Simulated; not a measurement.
# GaIr (Pm-3m): electronic heat capacity and spin susceptibility from the density of states

The calculation used DFT r2SCAN, scalar-relativistic, plane waves, PAW.

Plane waves to 500 eV, a k mesh through Γ of 14×14×14 on the computed 2-atom cell and Gaussian smearing (0.10 eV); no spin polarisation.

Relaxed cell: Pm-3m, a = 3.026 Å, b = 3.026 Å, c = 3.026 Å, α = 90.00°, β = 90.00°, γ = 90.00°, 2 atoms in the primitive cell. Whether it is the stable form of this composition wasn't checked.

The density of states at the Fermi level is 0.458 states/eV in the cell of 2 atoms (1 formula unit; both spins, tetrahedra on a 21×21×21 mesh). Averaged over bins of 0.1 eV the density runs from 0.4 to 2.3 states/eV within 0.2 eV of the Fermi level, so the figure hangs on the exact place of that level.

What Sommerfeld coefficient and Pauli susceptibility does this give?

Per formula unit N(E_F) = 0.458 states/eV. γ = (π²/3) k_B² N(E_F) N_A = 2.357 mJ/(mol K²) per state/eV, so γ = 1.1 mJ/(mol K²), a mole of formula units. χ_P = μ_B² N(E_F) N_A = 3.23×10⁻⁵ emu/mol per state/eV gives 1.5×10⁻⁵ emu/mol. This is the bare band result: a measured γ of the same phase is as a rule larger by a factor 1 + λ from phonons and spin fluctuations, the spin part of χ is larger by the Stoner factor, and a measured χ also holds orbital and core terms. N(E_F) at one energy is sensitive to the mesh where the density of states has sharp peaks.

Spin-orbit coupling is left out, which matters for the bands of heavy elements.

Cost: 1 run of about 0.53 core-minutes, on Arm Neoverse V2 (shared hosts).